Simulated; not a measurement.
# Relaxation of RbZn4As3

The start is RbZn4As3, a database structure at a slightly changed volume. Where does it settle when we relax cell and atoms at 5 GPa, and what is it like there?

Computed, not measured: unnamed code, DFT, PBE, no spin polarisation, plane waves, PAW.

## Step 1: The cell

It takes space group P4/mmm (No. 123, tetragonal). The conventional cell has a = 4.229 Å, b = 4.229 Å, c = 10.499 Å, α = 90.00°, β = 90.00°, γ = 90.00°. Rb (site symmetry 4/mmm) is surrounded by 8 As at 3.70 Å and 8 Zn at 4.16 Å and 4 Rb at 4.23 Å. Around Zn (site symmetry 2mm) lie 4 As at 2.54 to 2.69 Å. As (site symmetry 4mm) is surrounded by 4 Zn at 2.54 Å. Around As (site symmetry 4/mmm) lie 8 Zn at 2.69 Å.

Symmetry-reduced, conventional setting; the input below types the cell that was run:

```cif
data_structure
_symmetry_space_group_name_H-M 'P4/mmm'
_symmetry_Int_Tables_number 123
_cell_length_a 4.2292
_cell_length_b 4.2292
_cell_length_c 10.4985
_cell_angle_alpha 90.000
_cell_angle_beta 90.000
_cell_angle_gamma 90.000
_cell_volume 187.78
loop_
_atom_site_label
_atom_site_type_symbol
_atom_site_symmetry_multiplicity
_atom_site_Wyckoff_symbol
_atom_site_fract_x
_atom_site_fract_y
_atom_site_fract_z
_atom_site_occupancy
Rb1 Rb 1 b 0.00000 0.00000 0.50000 1
Zn1 Zn 4 i 0.00000 0.50000 0.15912 1
As1 As 2 h 0.50000 0.50000 0.29233 1
As2 As 1 a 0.00000 0.00000 0.00000 1
```

The first density is read from a saved solution for the starting cell.

## Step 2: The relaxation

input.yaml

```yaml
crystal:
  lattice:
    - [4.229215, 0.0, 0.0]
    - [0.0, 4.229215, 0.0]
    - [0.0, 0.0, 10.498519]
  atoms:
    - { symbol: Rb, position: [0.0, 0.0, 0.5] }
    - { symbol: Zn, position: [0.0, 0.5, 0.15912] }
    - { symbol: Zn, position: [0.5, 0.0, 0.15912] }
    - { symbol: Zn, position: [0.0, 0.5, 0.84088] }
    - { symbol: Zn, position: [0.5, 0.0, 0.84088] }
    - { symbol: As, position: [0.5, 0.5, 0.29233] }
    - { symbol: As, position: [0.5, 0.5, 0.70767] }
    - { symbol: As, position: [0.0, 0.0, 0.0] }
  symmetry: { tolerance: 0.0003 }
kpoints:
  mp_grid: { grid: [8, 8, 4], shift: [0, 0, 0] }
magnetization:
  spin_polarized: false
scf:
  occupations: { method: fermi_dirac }
  lower_state_search: "off"
hamiltonian:
  pseudopotentials: { kind: paw }
  xc: pbe
basis:
  ecutwfc: 420
  fft_grid_basis: typed
relax:
  max_steps: 80
  cell: { p_target: 5.0 }
output:
  forces: true
  stress: true
  eigenvalues: true
  bader: true
  populations: true
  elf: true
  write_potential: true
  volumetric_format: npy
  dos:
    e_range: [-12, 8]
    de: 0.05
    projected: { site_lists: { As: [As], Rb: [Rb], Zn: [Zn] } }
  write_density: true
checkpoint:
  read: saved_state
```

Run with:

```
dft run input.yaml --threads 2 --pin off --max-ram 2560MiB --backend cpu --events-out ev --progress --plain --runs-dir out
```

Before running it: what results should come out? Wanted: moves; largest move; cell; volume; pressure at the end; character; Bader charges.

The runs gave:

```
                            quantity                                                                      value
                               moves                                                                          4
                        largest move                                                                0.14 Å (As)
space group (0.01 Å), before / after                                                            P4/mmm / P4/mmm
                                cell  a = 4.086 Å, b = 4.086 Å, c = 9.903 Å, α = 90.00°, β = 90.00°, γ = 90.00°
                              volume                                                    20.67 Å³/atom (-11.9 %)
                 pressure at the end                                                                   5.01 GPa
                           character                               not settled: levels touch at the Fermi level
                       Bader charges                                    Rb +0.75, Zn +0.47, As -0.92 to -0.85 e
```

**Reading.** The volume shrank by 11.9 %, and the largest move of an atom is 0.14 Å apart from the change of the cell. With 16 symmetry operations imposed, the end may be a saddle point towards distortions that break them. Counted by bands, filled and empty levels lie 0.01 eV apart on this mesh, less than the smearing, so this level nearly closes the gap; whether the cell conducts is not settled here. By Bader's partition Rb gives up most (+0.75 e) and As takes most (-0.88 e).

Run time: the run behind this (8 atoms in its input) needed 90 s (wall time) on 2 threads of Intel Xeon 6975P-C (Granite Rapids), with a peak memory of 0.79 GiB. The host was shared with other jobs. The program was a development build.
